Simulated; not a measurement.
TlBr:

```
Tl Br
1.0
     3.98000    0.00000    0.00000
     0.00000    3.98000    0.00000
     0.00000    0.00000    3.98000
Tl Br
1 1
Direct
  0.00000 0.00000 0.00000
  0.50000 0.50000 0.50000
```

Base run:

```yaml
Program: an electronic-structure code
Functional: LDA
Potentials_or_basis: built-in PAW
Cutoff: "420 eV (not typed: the program's choice for these potentials)"
k_mesh: 7 × 7 × 7
Occupations: fixed
Spin: no spin polarisation
```

Its results: band gap on the k mesh 2.13 eV, direct; electronic dielectric tensor (diagonal) 6.34.

Question: The run is repeated on the same cell with these changes: functional from LDA to PBE. What comes out?

Answer: Band gap on the k mesh 2.29 eV, direct; electronic dielectric tensor (diagonal) 6.04.

Caveats: odd divisions of the mesh miss points on the zone boundary, where band edges often lie, so the gap on the mesh can be too wide; spin-orbit coupling is left out, which as a rule narrows the gap of such compounds by several tenths of an eV.

A k mesh can miss the band edges.

Of two timed runs behind this (inputs of 2 atoms), the shorter took 21 s of wall time and the longer 26 s, on 2 threads of Intel Xeon at 2.5 GHz (Skylake/Cascade Lake). The hosts were shared, so the times are rough. The program was a development build.
